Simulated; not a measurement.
**Al$_{2}$O$_{3}$: a faulty run and its cure**

The input below was meant for crystalline Al$_{2}$O$_{3}$, with LDA, plane waves and PAW.

```yaml
crystal:
  lattice:
    - [2.8361838251, 1.6374714948, 10.8975140265]
    - [-2.8361838251, 1.6374714948, 10.8975140265]
    - [0.0, -3.2749429898, 10.8975140265]
  atoms:
    - { symbol: Al, position: [0.80706128, 0.80706128, 0.80706128] }
    - { symbol: Al, position: [0.30673961, 0.30673961, 0.30673961] }
    - { symbol: O, position: [0.97182741, 0.97182741, 0.97182741] }
    - { symbol: O, position: [0.41787587, 0.41787587, 0.41787587] }
    - { symbol: O, position: [0.19349481, 0.19349481, 0.19349481] }
basis:
  ecutwfc: 420
kpoints:
  mp_grid: { grid: [6, 6, 6] }
hamiltonian:
  xc: lda
scf:
  occupations: { method: gaussian, width: 0.1 }
  max_iter: 65
output:
  forces: true
  stress: true
  eigenvalues: true
```

Command:

```bash
dft run input.yaml --threads 1 --pin off --max-ram 2560MiB --backend cpu --events-out ev --progress --plain --runs-dir out
```

Output, shortened (HF is the Harris–Foulkes energy, dr2 the density residual in eV):

```text
Pseudopotential: O, paw, valence charge 6, recommended cutoff 420 eV (normal)
Crystal: 5 atoms, lattice volume = 303.659 Å³
Basis set: ecut = 420 eV, 5971 PW (Γ), FFT grids on a1−a3, a2−a3, a3
Bands: 17, of which v1, the nominal top of the filled ones, is band 12 counted from 1 (11 counted from 0)
Symmetry: 6 space group operations
Space group: R3m (ITA 160), of the structure as read, at distance tolerance 6.7e-5 Å
k-points: 32 of 216 (time reversal used)
PAW frozen core: Al, regenerated for the run's functional, and the local potential with it (the file was generated under x = pbe(κ = 0.804, μ = 0.2195), c = pbe(β = 0.0667))
PAW frozen core: O, regenerated for the run's functional, and the local potential with it (the file was generated under x = pbe(κ = 0.804, μ = 0.2195), c = pbe(β = 0.0667))
Initial density: superposition of atomic densities, corrected by the library's trained network
SCF iter   1: HF=-2669.864657 eV  Δρ=2.85e-2  dr2=6.06e0
SCF iter   2: HF=-2669.832769 eV  Δρ=1.04e-2  dr2=5.79e-1
SCF iter   3: HF=-2669.833841 eV  Δρ=1.52e-2  dr2=8.61e-1
SCF iter   4: HF=-2669.820804 eV  Δρ=6.12e-3  dr2=2.37e-1
   ...
SCF iter  12: HF=-2669.811906 eV  Δρ=7.68e-5  dr2=6.32e-6
SCF iter  13: HF=-2669.811905 eV  Δρ=1.55e-5  dr2=1.30e-6
SCF iter  14: F=-2669.811905 eV  HF=-2669.811905 eV  Δρ=4.98e-6  dr2=7.59e-8
the search or the solves at the SCF's close seem to have found levels that the self-consistency loop had missed (the run counts 4). By its estimate they hold under 1e-12 electrons; where the run keeps them, the occupations were computed again with them
SCF 1 converged in 14 iterations: F = -2669.811905 eV  dr2 = 7.59e-8
SCF converged after 14 iterations
Free energy (F): -2669.811905 eV
E sigma→0 (E₀):  -2669.717842 eV
Entropy (-TS):   -0.188127 eV (-37.625 meV/atom)
Fermi energy:    -4.066628 eV
--- Forces (eV/Å), atoms counted from 1 ---
  atom   1  Al     0.00000000    -0.00000000     0.04223765
  atom   2  Al     0.00000000    -0.00000000     0.02773360
  atom   3  O      0.00000000    -0.00000000     0.01769603
  atom   4  O      0.00000000    -0.00000000     0.07552340
  atom   5  O      0.00000000     0.00000000    -0.16322173
--- Stress (GPa, compression-positive) ---
       -4.204837       0.000000      -0.000000
        0.000000      -4.204837      -0.000000
       -0.000000      -0.000000      -3.118735
  P = ⅓ Tr σ = -3.8428 GPa (-38.428 kbar)
```

**Question.** Which fault does the input hold?
A. A smearing that washes the moments out
B. Lattice vectors in bohr read as angstrom
C. Too few SCF iterations allowed
D. No spin polarisation on a magnet
E. A cutoff far under the potentials' need

**Answer.** B. Every length is 1.89 times too long, so the atoms are nearly free. The cure is the vectors in angstrom.

The change to the input (which also takes the mesh and smearing and iteration limit of the reference run):

```diff
 crystal:
   lattice:
-    - [2.8361838251, 1.6374714948, 10.8975140265]
-    - [-2.8361838251, 1.6374714948, 10.8975140265]
-    - [0.0, -3.2749429898, 10.8975140265]
+    - [1.500843248, 0.8665122532, 5.76671378]
+    - [-1.500843248, 0.8665122532, 5.76671378]
+    - [0.0, -1.7330245065, 5.76671378]
 kpoints:
-  mp_grid: { grid: [6, 6, 6] }
+  mp_grid: { grid: [12, 12, 12] }
 scf:
-  occupations: { method: gaussian, width: 0.1 }
-  max_iter: 65
+  occupations: { method: gaussian, width: 0.02 }
```

Result of the mended run: a pressure of -3.91 GPa, a largest force of 0.019 eV/Å, a gap on the mesh of 4.22 eV. The faulty run's energy lay 5.92 eV per atom higher.

The mended run took 23 s on 1 thread of Arm Neoverse V1, on a shared host, peak memory 0.41 GiB.

This form isn't the usual stable structure of the compound.